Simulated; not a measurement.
The system is NbRh.

```
CELL_PARAMETERS angstrom
2.84200 0.00000 0.00000
0.00000 2.84200 0.00000
0.00000 0.00000 3.80900
ATOMIC_POSITIONS crystal
Rh 0.50000 0.50000 0.50000
Nb 0.00000 0.00000 0.00000
```

Program: an electronic-structure code. Alike in all runs: potentials or basis built-in PAW; cell as given; cutoff (eV) 420.

Q: Order these runs on this cell by their pressure, lowest first.
A. level PBE; spin off; k mesh 9 × 9 × 7; smearing gaussian 0.011 eV
B. level LDA; spin off; k mesh 9 × 9 × 7; smearing fermi-dirac 0.05 eV; points for each segment of the path 14
C. level revPBE; spin off; k mesh 9 × 9 × 7; smearing fermi-dirac 0.05 eV; points for each segment of the path 14
D. level PBEsol; spin SOC, no magnetisation; k mesh 7 × 7 × 5; smearing fermi-dirac 0.05 eV; points for each segment of the path 14

A: B (-6.0 GPa), D (-0.4 GPa), A (7.2 GPa), C (9.9 GPa).

Caveats: the PAW data sets come from PBE, with cores solved anew for the run's functional, which leaves a small shift of forces and pressure (some runs).

Time and hardware: 4 timed runs behind this (inputs of 2 atoms) took 0.94 to 18 s of wall time each, on 2 threads of Arm Neoverse V1 or Arm Neoverse V2. The hosts were shared, so the times are rough. The program was a development build.
